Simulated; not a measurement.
# KBiS2, settings compared

The input file (plane waves):

```yaml
crystal:
  lattice:
    - [2.087711, 3.616016, 0.0]
    - [-2.087711, 3.616016, 0.0]
    - [0.0, -2.410677, 7.446618]
  atoms:
    - { symbol: Bi, position: [0.0, 0.0, 0.0] }
    - { symbol: K, position: [0.5, 0.5, 0.5] }
    - { symbol: S, position: [0.73773, 0.73773, 0.21319] }
    - { symbol: S, position: [0.26227, 0.26227, 0.78681] }
  symmetry: { tolerance: 0.0003 }
kpoints:
  mp_grid: { grid: [5, 5, 5], shift: [0, 0, 0] }
magnetization:
  spin_polarized: false
scf:
  occupations: { method: fermi_dirac }
hamiltonian:
  pseudopotentials: { kind: paw }
  xc: pbe
basis:
  ecutwfc: 420
output:
  forces: true
  stress: true
  eigenvalues: true
  write_density: true
  write_potential: true
  elf: true
  volumetric_format: npy
```

Run with:

```bash
dft run input.yaml --threads 1 --pin off --max-ram 2560MiB --backend cpu --events-out ev --progress --plain --runs-dir out
```

Origin of the cell: a database entry, scaled a little.

The smearing width isn't typed, so it takes its default of 0.1 eV.

Output of this run (shortened):

```
Warning: crystal.lattice misses the space group found at crystal.symmetry.tolerance 3.0e-4 in a digit that the deck types, which is why this is a warning: making the lattice exact moves one o […]
Pseudopotentials: kind: paw
Pseudopotential: Bi, paw, valence charge 15, recommended cutoff 420 eV (normal), Bi.paw
Pseudopotential: K, paw, valence charge 9, recommended cutoff 420 eV (normal), K.paw
Pseudopotential: S, paw, valence charge 6, recommended cutoff 420 eV (normal), S.paw
Functional definition: PBE
  exchange = pbe_x(kappa = kappa, mu = beta*pi^2/3)
  correlation = pbe_c(beta = beta)
Crystal: 4 atoms, lattice volume = 112.432 Å³
Basis set: ecut = 420 eV, 2167 PW (Γ), exchange–correlation on 60×60×108 points (8 copies of the dense FFT grid, shifted against one another)
Bands: 22, of which v1, the nominal top of the filled ones, is band 18 counted from 1 (17 counted from 0)
Symmetry: 12 space group operations
[… 8 lines left out …]
Initial density: superposition of atomic densities (neutral atoms: chi_scale 0, normalization atom), corrected by the library's trained network
Functional: x = pbe(κ = 0.804, μ = 0.219515), c = pbe(β = 0.066725)
SCF iter   1: F=—  HF=-15741.693752 eV  Δρ=6.98e-4  dr2=5.04e-4
SCF iter   2: F=—  HF=-15741.691273 eV  Δρ=4.06e-4  dr2=1.11e-4
SCF iter   3: F=—  HF=-15741.691411 eV  Δρ=1.33e-4  dr2=1.32e-5
SCF iter   4: F=—  HF=-15741.691345 eV  Δρ=3.34e-5  dr2=1.47e-6
SCF iter   5: F=—  HF=-15741.691347 eV  Δρ=1.40e-5  dr2=2.30e-7
SCF iter   6: F=-15741.691347 eV  HF=-15741.691347 eV  Δρ=2.84e-6  dr2=1.42e-8
SCF 1 converged in 6 iterations: F = -15741.691347 eV  dr2 = 1.42e-8
SCF converged after 6 iterations
Free energy (F): -15741.691347 eV
Harris-Foulkes:  -15741.691347 eV  (|F-HF|=8.79e-9)
Internal energy: -15741.691109 eV  (E = F + TS)
E sigma→0 (E₀):  -15741.691228 eV
Entropy (-TS):   -0.000239 eV (-0.060 meV/atom)
Fermi energy:    6.258155 eV
--- Per-component energies (eV) ---
  E_band       = -243.357327
  E_kinetic    = 767.161283
  E_local      = -2606.262733  (includes V_loc(G=0)·N_el)
  E_nonlocal   = 631.986636
  E_hartree    = 886.490678
  E_xc         = -481.705008
  E_vxc        = -484.966177  (∫ρ·V_xc dr)
  E_paw        = -12644.780135  (= ΣΔE_a)
  E_vpaw       = -324.258950  (= ΣTr[D̂ρ^β])
  E_aug_tail   = -0.000436  (compensation charges beyond the density's cutoff)
  E_ewald      = -2294.581393
  E_smearing   = -0.000239  (= −TS)
  Σ components = -15741.691347   (vs F -15741.691347, Δ=0.00e0)
--- Forces (eV/Å), atoms counted from 1 ---
  atom   1  Bi    -0.000000     0.000000     0.000000
  atom   2  K      0.000000    -0.000000     0.000000
  atom   3  S     -0.000000    -0.000000    -0.102039
  atom   4  S      0.000000     0.000000     0.102039
  max |Σ_I F_I| component: 0.0 eV/Å
--- Stress (GPa, compression-positive) ---
       -0.572878      -0.000000       0.000000
       -0.000000      -0.572878       0.000000
        0.000000       0.000000      -0.460661
  P = ⅓ Tr σ = -0.5355 GPa (-5.355 kbar)
```

The same input was run again with these changes:

1. `accuracy` default → medium; `crystal.symmetry` { tolerance: 0.0003 } → { detect: false }
2. `scf.eigensolver.kind` default → davidson
3. `scf.occupations.method` fermi_dirac → tetrahedron_uncorrected; `scf.algorithm` default → direct_min; `scf.lower_state_search` default → standard
4. `total_charge` default → 4; `scf.max_iter` default → 60

```json
{"run": "base", "end": "converged", "SCF iterations": "6", "P (GPa)": "-0.54", "max force component (eV/Å)": "0.102", "moment (μB)": "–", "ΔE(σ→0) (meV/atom)": "0"}
{"run": "1", "end": "converged", "SCF iterations": "6", "P (GPa)": "-0.54", "max force component (eV/Å)": "0.102", "moment (μB)": "–", "ΔE(σ→0) (meV/atom)": "0.00"}
{"run": "2", "end": "converged", "SCF iterations": "6", "P (GPa)": "-0.54", "max force component (eV/Å)": "0.102", "moment (μB)": "–", "ΔE(σ→0) (meV/atom)": "0.00"}
{"run": "3", "end": "input refused", "SCF iterations": "0", "P (GPa)": "–", "max force component (eV/Å)": "–", "moment (μB)": "–", "ΔE(σ→0) (meV/atom)": "–"}
{"run": "4", "end": "converged", "SCF iterations": "11", "P (GPa)": "–", "max force component (eV/Å)": "0.812", "moment (μB)": "–", "ΔE(σ→0) (meV/atom)": "–"}
```

Energies are compared only where functional, datasets, charge and starting cell are the same.

Not properties of the system: run 4 (a charge that the system can't hold).

Caveats of the base run: no spin-orbit coupling, though heavy elements are present.

Run 4: charged cell with a uniform background, whose pressure depends on convention; the k mesh is coarse if the cell is a metal.

The base run took 1.7 s on 1 thread of AMD EPYC 9R45 96-Core Processor (Zen 5) (shared host), peak memory 0.42 GiB, from the program's own first density.
